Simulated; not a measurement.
MgTl, DFT, PBE, all-electron LAPW, scalar-relativistic, run on 1 thread of Arm Neoverse V2 on a shared host.

The cell is COD entry 1523145, as deposited and not checked against the literature; nothing was relaxed. It is an old determination, and later ones may differ.

Command: `dft run input.yaml --threads 1 --pin off --max-ram 2048MiB --backend cpu --events-out ev --progress --plain --runs-dir out`

```yaml
crystal:
  lattice:
    - [3.635, 0.0, 0.0]
    - [0.0, 3.635, 0.0]
    - [0.0, 0.0, 3.635]
  atoms:
    - { symbol: Mg, position: [0.0, 0.0, 0.0] }
    - { symbol: Tl, position: [0.5, 0.5, 0.5] }
kpoints:
  mp_grid: { grid: [13, 13, 13] }
scf:
  occupations: { method: fermi_dirac, width: 0.05 }
hamiltonian:
  xc: pbe
  pseudopotentials: { kind: all_electron, lapw: { basis_error: 0.0005 } }
output:
  forces: true
  stress: true
  eigenvalues: true
```

Question: How large is the problem that the program sets up?

Answer: 84 irreducible k-points, 251 plane waves at Γ, 27 bands.

Question: About how long does it take, and how much memory does it use?

Answer: 14 s of wall time for 10 SCF iterations, with a peak of 0.38 GiB. Times on shared machines scatter by tens of per cent.

Question: And the same cell and mesh by PAW (frozen-core files), asked for forces, stress, eigenvalues, efg, on the same hardware?

Answer: 3.9 s, peak memory 0.38 GiB.
